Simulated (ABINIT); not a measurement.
# SnSe2 (P-3m1) in ABINIT: notebook

One crystal, SnSe2, is run at these levels: LDA, PBEsol; tasks: single point, relaxation of cell and atoms.

All numbers are computed with ABINIT 10.8.3 (patched build); they aren't measurements. Logs are shortened: lines on timing, memory, paths and dates and some standing lists are left out, and cuts for length are marked. The log counts tension as positive stress, the text compression.

### 1 The structure

The structure is trigonal, space group P-3m1 (No. 164). Conventional cell: a = 3.811 Å, b = 3.811 Å, c = 6.136 Å, α = 90.00°, β = 90.00°, γ = 120.00°. Sn (site symmetry -3m) is surrounded by 6 Se at 2.68 Å. Se (site symmetry 3m) is surrounded by 3 Sn at 2.68 Å.

### 2 Single point, LDA

File run.abi:

```
pp_dirpath "./"
pseudos "Sn.upf, Se.upf"

acell 3.811 3.811 6.136 Angstrom
rprim
     1.0000000000     0.0000000000     0.0000000000
    -0.5000000000     0.8660254038     0.0000000000
     0.0000000000     0.0000000000     1.0000000000
ntypat 2
znucl 50 34
natom 3
typat 1 2 2
xred
     0.0000000000     0.0000000000     0.0000000000
     0.6666666667     0.3333333333     0.7510000000
     0.3333333333     0.6666666667     0.2490000000

ecut 39.0

kptopt 1
ngkpt 6 6 4
nshiftk 1
shiftk 0.0 0.0 0.0

ixc 7

nband 28
occopt 3
tsmear 0.00183747

nstep 100
tolvrs 1.0e-10

iomode 3
prtwf 0
prtden 0
prteig 0
prtebands 0
enunit 1
```

Potentials or basis: PseudoDojo NC SR LDA v0.4.1 standard.

The run is started by

```bash
> abinit run.abi > log 2>&1
```

run.abo:

```text
.Version 10.8.3 of ABINIT
 Symmetries : space group P-3 m 1 (#164); Bravais hP (primitive hexag.)
================================================================================
 Values of the parameters that define the memory need of the present run
     intxc =       0    ionmov =       0      iscf =       7    lmnmax =       6
     lnmax =       6     mgfft =      72  mpssoang =       3    mqgrid =    3260
     natom =       3  nloc_mem =       1    nspden =       1   nspinor =       1
    nsppol =       1      nsym =      12    n1xccc =    2501    ntypat =       2
    occopt =       3   xclevel =       1
       mpw =        6078          nfft =      145800          nkpt =          24
================================================================================
================================================================================

--------------------------------------------------------------------------------
------------- Echo of variables that govern the present computation ------------
--------------------------------------------------------------------------------
 -outvars: echo values of preprocessed input variables --------
            acell      7.2017462658E+00  7.2017462658E+00  1.1595359509E+01 Bohr
              amu      1.18710000E+02  7.89600000E+01
             ecut      3.90000000E+01 Hartree
           enunit           1
              ixc           7
         kptrlatt        6    0    0      0    6    0      0    0    4
          kptrlen      4.32104776E+01
            natom           3
            nband          28
            ngfft          45      45      72
             nkpt          24
            nstep         100
             nsym          12
           ntypat           2
           occopt           3
           prtden           0
        prtebands           0
           prteig           0
            prtwf           0
            rprim      1.0000000000E+00  0.0000000000E+00  0.0000000000E+00
                      -5.0000000000E-01  8.6602540380E-01  0.0000000000E+00
                       0.0000000000E+00  0.0000000000E+00  1.0000000000E+00
          spgroup         164
           tolvrs      1.00000000E-10
           tsmear      1.83747000E-03 Hartree
            typat      1  2  2
           xangst      0.0000000000E+00  0.0000000000E+00  0.0000000000E+00
                       1.9055000000E+00  1.1001409380E+00  4.6081360000E+00
                       3.9252476502E-17  2.2002818759E+00  1.5278640000E+00
            xcart      0.0000000000E+00  0.0000000000E+00  0.0000000000E+00
                       3.6008731329E+00  2.0789650726E+00  8.7081149909E+00
                       7.4176430353E-17  4.1579301453E+00  2.8872445176E+00
             xred      0.0000000000E+00  0.0000000000E+00  0.0000000000E+00
                       6.6666666667E-01  3.3333333333E-01  7.5100000000E-01
                       3.3333333333E-01  6.6666666667E-01  2.4900000000E-01
            znucl       50.00000   34.00000

================================================================================

 chkinp: Checking input parameters for consistency.

================================================================================
== DATASET  1 ==================================================================

--- !DatasetInfo
iteration_state: {dtset: 1, }
dimensions: {natom: 3, nkpt: 24, mband: 28, nsppol: 1, nspinor: 1, nspden: 1, mpw: 6078, }
cutoff_energies: {ecut:  39.0, pawecutdg:  -1.0, }
electrons: {nelect:   4.60000000E+01, charge:   0.00000000E+00, occopt:   3.00000000E+00, tsmear:   1.83747000E-03, }
meta: {optdriver: 0, ionmov: 0, optcell: 0, iscf: 7, paral_kgb: 0, }
...

 Exchange-correlation functional for the present dataset will be:
  LDA: Perdew-Wang 92 LSD fit to Ceperley-Alder data - ixc=7
  J.P.Perdew and Y.Wang, PRB 45, 13244 (1992)

 Real(R)+Recip(G) space primitive vectors, cartesian coordinates (Bohr,Bohr^-1):
 R(1)=  7.2017463  0.0000000  0.0000000  G(1)=  0.1388552  0.0801681  0.0000000
 R(2)= -3.6008731  6.2368952  0.0000000  G(2)=  0.0000000  0.1603362  0.0000000
 R(3)=  0.0000000  0.0000000 11.5953595  G(3)=  0.0000000  0.0000000  0.0862414
 Unit cell volume ucvol=  5.2082339E+02 bohr^3
 Angles (23,13,12)=  9.00000000E+01  9.00000000E+01  1.20000000E+02 degrees

 getcut: wavevector=  0.0000  0.0000  0.0000  ngfft=  45  45  72
         ecut(hartree)=     39.000   => boxcut(ratio)=   2.17329

--- Pseudopotential description ------------------------------------------------
- pspini: atom type   1  psp file is ./Sn.upf
12 -1012 2 -1 1608                            pspcod,pspxc,lmax,lloc,mmax
     nproj     2     2     2

- pspini: atom type   2  psp file is ./Se.upf
12 -1012 2 -1 1198                            pspcod,pspxc,lmax,lloc,mmax
     nproj     2     2     2

   4.10480650E+03                                ecore*ucvol(ha*bohr**3)
--------------------------------------------------------------------------------

================================================================================

--- !BeginCycle
iteration_state: {dtset: 1, }
solver: {iscf: 7, nstep: 100, nline: 4, wfoptalg: 0, }
tolerances: {tolvrs: 1.00E-10, }
...

     iter   Etot(hartree)      deltaE(h)  residm     vres2
 ETOT  1  -319.07497162123    -3.191E+02 1.616E+00 1.113E+02
 ETOT  2  -320.97296148675    -1.898E+00 4.097E-02 1.272E+01
 ETOT  3  -320.97490902846    -1.948E-03 2.396E-02 2.210E+00
 ETOT  4  -320.97499037419    -8.135E-05 4.867E-03 1.991E-01
 ETOT  5  -320.97501034068    -1.997E-05 4.432E-03 6.683E-03
 ETOT  6  -320.97501055072    -2.100E-07 9.159E-04 6.513E-04
 ETOT  7  -320.97501058506    -3.433E-08 3.163E-04 1.795E-05
 ETOT  8  -320.97501058630    -1.249E-09 8.888E-04 2.580E-06
 ETOT  9  -320.97501058663    -3.222E-10 2.261E-04 6.040E-08
 ETOT 10  -320.97501058663     9.095E-13 6.098E-04 4.451E-10
 ETOT 11  -320.97501058662     2.615E-12 1.270E-04 1.151E-11

 At SCF step   11       vres2   =  1.15E-11 < tolvrs=  1.00E-10 =>converged.

 Cartesian components of stress tensor (hartree/bohr^3)
  sigma(1 1)= -3.40923447E-06  sigma(3 2)=  0.00000000E+00
  sigma(2 2)= -3.40923502E-06  sigma(3 1)=  0.00000000E+00
  sigma(3 3)= -5.18208132E-05  sigma(2 1)=  0.00000000E+00

--- !ResultsGS
iteration_state: {dtset: 1, }
comment   : Summary of ground state results
lattice_vectors:
- [  7.2017463,   0.0000000,   0.0000000, ]
- [ -3.6008731,   6.2368952,   0.0000000, ]
- [  0.0000000,   0.0000000,  11.5953595, ]
lattice_lengths: [   7.20175,    7.20175,   11.59536, ]
lattice_angles: [ 90.000,  90.000, 120.000, ] # degrees, (23, 13, 12)
lattice_volume:   5.2082339E+02
convergence: {deltae:  2.615E-12, res2:  1.151E-11, residm:  1.270E-04, diffor: null, }
etotal    :  -3.20975011E+02
entropy   :   0.00000000E+00
fermie    :   1.45687190E-01
cartesian_stress_tensor: # hartree/bohr^3
- [ -3.40923447E-06,   0.00000000E+00,   0.00000000E+00, ]
- [  0.00000000E+00,  -3.40923502E-06,   0.00000000E+00, ]
- [  0.00000000E+00,   0.00000000E+00,  -5.18208132E-05, ]
pressure_GPa:   5.7508E-01
xred      :
- [  0.0000E+00,   0.0000E+00,   0.0000E+00, Sn]
- [  6.6667E-01,   3.3333E-01,   7.5100E-01, Se]
- [  3.3333E-01,   6.6667E-01,   2.4900E-01, Se]
cartesian_forces: # hartree/bohr
- [ -3.98813676E-28,   2.30255183E-28,  -0.00000000E+00, ]
- [ -3.98813676E-28,  -4.60510367E-28,  -9.45199233E-03, ]
- [  7.97627353E-28,   2.30255183E-28,   9.45199233E-03, ]
force_length_stats: {min:   4.60510367E-28, max:   9.45199233E-03, mean:   6.30132822E-03, }
...

 Integrated electronic density in atomic spheres:
 ------------------------------------------------
 Atom  Sphere_radius  Integrated_density
    1        2.00000         10.50774032
    2        2.00000         13.23522695
    3        2.00000         13.23522695
================================================================================

 ----iterations are completed or convergence reached----

 Mean square residual over all n,k,spin=   20.619E-08; max=  12.700E-05
 reduced coordinates (array xred) for    3 atoms
       0.000000000000      0.000000000000      0.000000000000
       0.666666666667      0.333333333333      0.751000000000
       0.333333333333      0.666666666667      0.249000000000
 rms dE/dt=  5.1666E-02; max dE/dt=  1.0960E-01; dE/dt below (all hartree)
    1       0.000000000000      0.000000000000      0.000000000000
    2       0.000000000000      0.000000000000      0.109599249084
    3      -0.000000000000      0.000000000000     -0.109599249084

 cartesian coordinates (angstrom) at end:
    1      0.00000000000000     0.00000000000000     0.00000000000000
    2      1.90550000000000     1.10014093796060     4.60813600000000
    3      0.00000000000000     2.20028187592120     1.52786400000000

 cartesian forces (hartree/bohr) at end:
    1     -0.00000000000000     0.00000000000000    -0.00000000000000
    2     -0.00000000000000    -0.00000000000000    -0.00945199232525
    3      0.00000000000000     0.00000000000000     0.00945199232525
 frms,max,avg= 4.4557119E-03 9.4519923E-03   0.000E+00  0.000E+00  0.000E+00 h/b

 cartesian forces (eV/Angstrom) at end:
    1     -0.00000000000000     0.00000000000000    -0.00000000000000
    2     -0.00000000000000    -0.00000000000000    -0.48604098746457
    3      0.00000000000000     0.00000000000000     0.48604098746457
 frms,max,avg= 2.2912192E-01 4.8604099E-01   0.000E+00  0.000E+00  0.000E+00 e/A
 length scales=  7.201746265835  7.201746265835 11.595359508570 bohr
              =  3.811000000000  3.811000000000  6.136000000000 angstroms
 Fermi (or HOMO) energy (eV) =   3.96435   Average Vxc (eV)= -10.40242
 Eigenvalues (   eV  ) for nkpt=  24  k points:
 kpt#   1, nband= 28, wtk=  0.00694, kpt=  0.0000  0.0000  0.0000 (reduced coord)
 -43.40049  -43.40049  -43.40028  -43.40028  -43.34976  -43.34976  -43.34923  -43.34923
 -43.33133  -43.33121  -17.56315  -17.56315  -17.51879  -17.50567  -17.50567  -10.44569
  -8.66256   -2.53820    2.92523    2.92523    3.24275    3.24275    3.63465    4.47783
   6.43073    8.16417    8.16417   11.67872
 prteigrs : prtvol=0 or 1, do not print more k-points.

--- !EnergyTerms
iteration_state     : {dtset: 1, }
comment             : Components of total free energy in Hartree
kinetic             :  2.03703836792299E+02
hartree             :  9.60901684800796E+01
xc                  : -6.94723384764456E+01
Ewald energy        : -1.70524006996437E+02
psp_core            :  7.88137891148392E+00
local_psp           : -2.64461717531135E+02
non_local_psp       : -1.24192328180789E+02
internal            : -3.20975007000944E+02
'-kT*entropy'       : -3.58567908583595E-06
total_energy        : -3.20975010586624E+02
total_energy_eV     : -8.73417498838045E+03
band_energy         : -3.92676103571139E+01
...

 Cartesian components of stress tensor (hartree/bohr^3)
  sigma(1 1)= -3.40923447E-06  sigma(3 2)=  0.00000000E+00
  sigma(2 2)= -3.40923502E-06  sigma(3 1)=  0.00000000E+00
  sigma(3 3)= -5.18208132E-05  sigma(2 1)=  0.00000000E+00

-Cartesian components of stress tensor (GPa)         [Pressure=  5.7508E-01 GPa]
- sigma(1 1)= -1.00303141E-01  sigma(3 2)=  0.00000000E+00
- sigma(2 2)= -1.00303157E-01  sigma(3 1)=  0.00000000E+00
- sigma(3 3)= -1.52462096E+00  sigma(2 1)=  0.00000000E+00

== END DATASET(S) ==============================================================
================================================================================

 -outvars: echo values of variables after computation  --------
            acell      7.2017462658E+00  7.2017462658E+00  1.1595359509E+01 Bohr
           etotal     -3.2097501059E+02
            fcart     -3.9881367639E-28  2.3025518342E-28 -0.0000000000E+00
                      -3.9881367639E-28 -4.6051036683E-28 -9.4519923253E-03
                       7.9762735278E-28  2.3025518342E-28  9.4519923253E-03
            rprim      1.0000000000E+00  0.0000000000E+00  0.0000000000E+00
                      -5.0000000000E-01  8.6602540380E-01  0.0000000000E+00
                       0.0000000000E+00  0.0000000000E+00  1.0000000000E+00
           strten     -3.4092344731E-06 -3.4092350168E-06 -5.1820813171E-05
                       0.0000000000E+00  0.0000000000E+00  0.0000000000E+00
           xangst      0.0000000000E+00  0.0000000000E+00  0.0000000000E+00
                       1.9055000000E+00  1.1001409380E+00  4.6081360000E+00
                       3.9252476502E-17  2.2002818759E+00  1.5278640000E+00
             xred      0.0000000000E+00  0.0000000000E+00  0.0000000000E+00
                       6.6666666667E-01  3.3333333333E-01  7.5100000000E-01
                       3.3333333333E-01  6.6666666667E-01  2.4900000000E-01
 Calculation completed.
```

Wall time 2.6 min (1 thread of Arm Neoverse V1, shared host); peak memory 0.14 GiB.

What came out:

```
Free energy                                           : -8734.1750 eV
Pressure                                              : 0.6 GPa
Largest force                                         : 0.486 eV/Å
Band gap on the k mesh                                : 0.66 eV, indirect (least direct gap 0.84 eV)
Valence electrons inside the program's atomic spheres : Sn 10.51; Se 13.24
```

Forces on the atoms (eV/Å):
```
Sn   0.000  0.000  0.000
Se   0.000  0.000 -0.486
Se   0.000  0.000  0.486
```

Caveat: spin-orbit coupling is left out, which moves the levels of the heavy elements. A k mesh can miss the band edges.

### 3 Single point, PBEsol

File run.abi:

```
pp_dirpath "./"
pseudos "Sn.upf, Se.upf"

acell 3*1.0 Angstrom
rprim
     3.8110000000     0.0000000000     0.0000000000
    -1.9055000000     3.3004228138     0.0000000000
     0.0000000000     0.0000000000     6.1360000000
ntypat 2
znucl 50 34
natom 3
typat 1 2 2
xred
     0.0000000000     0.0000000000     0.0000000000
     0.6666666667     0.3333333333     0.7510000000
     0.3333333333     0.6666666667     0.2490000000

ecut 39.0

kptopt 1
ngkpt 6 6 4
nshiftk 1
shiftk 0.0 0.0 0.0

ixc -116133

nband 28
occopt 3
tsmear 0.00183747

nstep 100
tolvrs 1.0e-10

iomode 3
prtwf 0
prteig 0
prtebands 0
enunit 1
prtvol 2
prtden 1
prtvha 1
prtvclmb 1
prtpot 1
prtelf 1
```

Potentials or basis: PseudoDojo NC SR PBEsol v0.4.1 standard.

The run is started by

```bash
> abinit run.abi > log 2>&1
```

Run time: 2.9 min. Hardware: 1 thread of Arm Neoverse V1, shared host; peak memory 0.15 GiB.

Results (log left out):

```
Free energy                                           : -8731.6940 eV
Pressure                                              : 2.4 GPa
Largest force                                         : 0.621 eV/Å
Band gap on the k mesh                                : 0.72 eV, indirect (least direct gap 0.97 eV)
Valence electrons inside the program's atomic spheres : Sn 10.49; Se 13.22
```

Forces in eV/Å, atoms in the order of the input:
```
Sn   0.000  0.000  0.000
Se   0.000  0.000 -0.621
Se   0.000  0.000  0.621
```

Stress tensor (GPa, compression positive):
```
1.86 0.00 0.00
0.00 1.86 0.00
0.00 0.00 3.46
```

Levels at points of the mesh, in eV from the valence-band top:
```csv
k point,band 20,band 21,band 22,band 23,band 24,band 25,band 26,band 27
"(0.00, 0.00, 0.00)",-0.71,-0.41,-0.41,0.00,0.97,2.84,4.57,4.57
"(0.50, 0.00, 0.00)",-2.94,-2.71,-1.24,-0.32,1.08,3.69,5.33,5.42
"(0.00, 0.00, 0.50)",-0.80,-0.80,-0.25,-0.25,2.37,2.80,4.30,4.30
"(0.50, 0.00, 0.50)",-2.55,-2.02,-0.87,-0.72,0.79,4.16,4.75,5.73
```

Caveat: spin-orbit coupling is left out, which moves the levels of the heavy elements; this functional lacks dispersion, which binds the layers, so the pressure and a relaxed spacing across them are unreliable. A k mesh can miss the band edges.

### 4 Relaxation of cell and atoms, PBEsol

File run.abi:

```
# Pseudopotentials
pp_dirpath "./"
pseudos "Sn.GGA_PBE-JTH_sp.xml, Se.GGA_PBE-JTH.xml"

# Structure
acell 3*1.0
rprim
     7.2017462609     0.0000000000     0.0000000000
    -3.6008731305     6.2368952135     0.0000000000
     0.0000000000     0.0000000000    11.5953595007
ntypat 2
znucl 50 34
natom 3
typat 1 2 2
chkprim 0
chksymtnons 0
tolsym 1.0e-6
xred
            0.0            0.0            0.0
            2/3            1/3   0.7510000000
            1/3            2/3   0.2490000000

# Plane-wave basis
ecut 15.0
pawecutdg 30.0
ecutsm 0.5

# k points
kptopt 1
ngkpt 6 6 4
nshiftk 1
shiftk 0.0 0.0 0.0

# Exchange and correlation
ixc -116133

# Bands and occupations
nband 12
occopt 3
tsmear 0.05 eV

# SCF cycle
nstep 80
tolvrs 1.0e-10

# Output
iomode 3
prteig 0
prtebands 0
prtwf 0
prtden 0

# Relaxation
ionmov 2
optcell 2
ntime 50
tolmxf 2.0e-5
dilatmx 1.08
```

Potentials or basis: JTH PAW PBE v2.0 sp.

The run is started by

```bash
> abinit run.abi > log 2>&1
```

Run time: 6.5 min. Hardware: 1 thread of Intel Xeon at 2.70GHz, shared host; peak memory 0.13 GiB.

The run converged. Its results:

* Free energy: -620.8457 eV
* Band gap on the k mesh: 0.66 eV, indirect (least direct gap 0.88 eV)

Caveat: the cutoff is too short for stress, so the log's stress isn't used; the PAW data sets were made with another functional, which shifts forces and pressure a little; spin-orbit coupling is left out, which moves the levels of the heavy elements; this set keeps more shells in the core, which shifts pressures and gaps; this functional lacks dispersion, which binds the layers, so the pressure and a relaxed spacing across them are unreliable.

(Part 1 of 2 ends here.)
